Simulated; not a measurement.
**SCF settings and convergence: Fe**

Fe is taken as a measured crystal structure (space group Im-3m), 1 atom in the cell. Source: COD entry 9006588, which need not be the ambient phase.

```xyz
1
Lattice="-1.4329 1.4329 1.4329 1.4329 -1.4329 1.4329 1.4329 1.4329 -1.4329" Properties=species:S:1:pos:R:3 pbc="T T T"
Fe    0.0000    0.0000    0.0000
```

Site labels below count the atoms in this order, from 1.

The calculation used a development build ahead of 0.2.0, DFT, PBE, PAW, plane waves, scalar-relativistic.

```json
{"Plane-wave cutoff": "420 eV", "k-point mesh": "12×12×12 (Γ-centred)", "Occupations": "Fermi–Dirac smearing, 0.1 eV", "Spin": "collinear, starting moments Fe1 4.00 μB"}
```

Moments by site are taken inside atomic spheres; the rest lies between them.

The starting density is a sum of atomic densities. β is the mixing step of the charge; the magnetisation has a step of its own, which the program sets unless it is named.

With one magnetic atom in the cell its copies can only be parallel; orders in a larger cell may lie lower. Only one magnetic start was run, with no search, so the state need not be the lowest.

Launched as:
```sh
dft run input.yaml --threads 2 --pin off --max-ram 5120MiB --backend cpu --events-out ev --progress --plain --runs-dir out
```

Machine: 2 threads of Arm Neoverse V2, on a shared host.

Each row changes the named settings. The search for lower states is off throughout, and rows that name a mixer don't switch to direct minimisation unless they say so. “A, then B” is a new run with the settings A changed by B. Counts include iterations that the program adds to test a close or to solve more bands, and some failed runs stop two short of their limit.

```csv
settings,iteration limit,outcome,wall time (s),result against the default run
default SCF settings,default,converged in 9 iterations,1.4,reference
"Anderson, β 0.8, history 12, no preconditioner",100,converged in 13 iterations,1.2,the same free energy
"Anderson, β 0.8, backtracking line search",100,converged in 12 iterations,1.2,the same free energy
"MSR1 mixing, preconditioner Kerker",100,converged in 9 iterations,0.95,the same free energy
"linear mixing, β 0.4, Kerker",100,converged in 32 iterations,2.1,the same free energy
iteration limit 5,5,not converged after 5 iterations,0.71,cut off early
"iteration limit 5, then iteration limit raised to 200",200,converged in 9 iterations,1.1,the same free energy
"one k-point (Gamma), no switch to direct minimisation",100,converged in 6 iterations,0.22,"free energy shifted by -8099 meV/atom, pressure 31.0 GPa against -5.9, moments Fe1 3.81 μB against Fe1 2.29"
fixed occupations,100,input refused,0.05,"inconsistent input (scf.occupations.method, magnetization): a σ = 0 step fill (method: fixed, or a smearing width below the step floor) with no hard lock on the total moment puts the same N_el/2 bands in each spin channel, [...]"
"fixed occupations, then Fermi–Dirac smearing of 0.1 eV",100,converged in 9 iterations,1.1,the same free energy
"Anderson, β 0.02, history 4, no preconditioner",100,converged in 94 iterations,4.6,the same free energy
"Anderson, β 0.2, history 2, no preconditioner",100,converged in 22 iterations,1.6,the same free energy
```

With the default settings (MSR1 mixing, preconditioner none) the run converges, spin-polarised, site moments Fe1 2.29 μB, total 2.24 μB per cell, no gap on the k-mesh. At the default threshold and band count the same state takes 9 iterations at best (“default SCF settings”) and 94 at worst (“Anderson, β 0.02, history 4, no preconditioner”). 2 of 12 runs gave no result.
